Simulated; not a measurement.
# AlGaAs2: ideal shear of a crystal plane

Computed with DFT PBEsol, scalar-relativistic, plane waves, PAW. Settings: plane waves to 420 eV, k-mesh 8×8×2 (Γ-centred), Gaussian smearing 0.05 eV. No spin polarisation. Energies are free energies at this smearing, counted from the undisturbed cell; pressure is positive in compression.

Reference structure (relaxed at this level; it needn't be the usual structure):

```
CELL_PARAMETERS angstrom
-4.00854 0.00000 0.00000
-2.00427 -3.47150 0.00000
0.00000 0.00000 19.63293
ATOMIC_POSITIONS crystal
Al 0.66667 0.66667 0.93741
Al 0.00000 0.00000 0.60407
Al 0.33333 0.33333 0.27074
Ga 0.66667 0.66667 0.43777
Ga 0.00000 0.00000 0.10443
Ga 0.33333 0.33333 0.77110
As 0.66667 0.66667 0.06263
As 0.00000 0.00000 0.72930
As 0.33333 0.33333 0.39597
As 0.66667 0.66667 0.56273
As 0.00000 0.00000 0.22939
As 0.33333 0.33333 0.89606
```

The cut lies on the cell's a–b face, a (0 0 -1) plane (indices in the standard cell, whose axes needn't be the Cartesian ones shown) of area 13.92 Å², between layers 2.46 Å apart. Vector c is tilted by f times 1·a + 0·b (length 4.009 Å) with the atoms' Cartesian places fixed: one unrelaxed fault a cell. The traction is dγ/du, the slope of γ against the slip u in Å. Some rows repeat others by symmetry and weren't run.

```csv
f,γ (mJ/m²),traction (GPa)
0.0000,0,0.0
0.1000,66,3.4
0.2000,276,7.1
0.3000,620,9.5
0.4000,981,7.5
0.5000,1143,0.0
0.6000,981,-7.5
0.7000,620,-9.5
0.8000,276,-7.1
0.9000,66,-3.4
```

**Question.** Read off the first barrier and the stress needed to climb it, and compare with Frenkel's sinusoid.

**Answer.** The first sampled maximum lies at f = 0.500, a slip of 2.00 Å, with γ ≈ 1143 mJ/m², which stands in for the unstable fault energy γ_us, and the steepest sampled slope before it is 9.5 GPa. A sinusoid γ = γ_us sin²(πu/λ) with its maximum there has λ = 4.01 Å and a largest slope πγ_us/λ = 9.0 GPa (1 mJ/m² per Å = 0.01 GPa). The stand-in is too high: the stress and forces give a traction of 2.8 GPa across the line at this point, so it is no saddle, and slip that bends off the line crosses lower.

**Question.** Is there a metastable fault on this line?

**Answer.** Apart from points where γ returns to about zero, no local minimum shows among the samples, so at this sampling the line offers no fault for a dislocation to split on; a fault can still lie off the line.

The cut is rigid; relaxing the faces lowers these energies and usually the stresses.

Cost: 6 runs of about 5.8 core-minutes in all, on Intel Xeon 6975P-C (Granite Rapids) (shared hosts).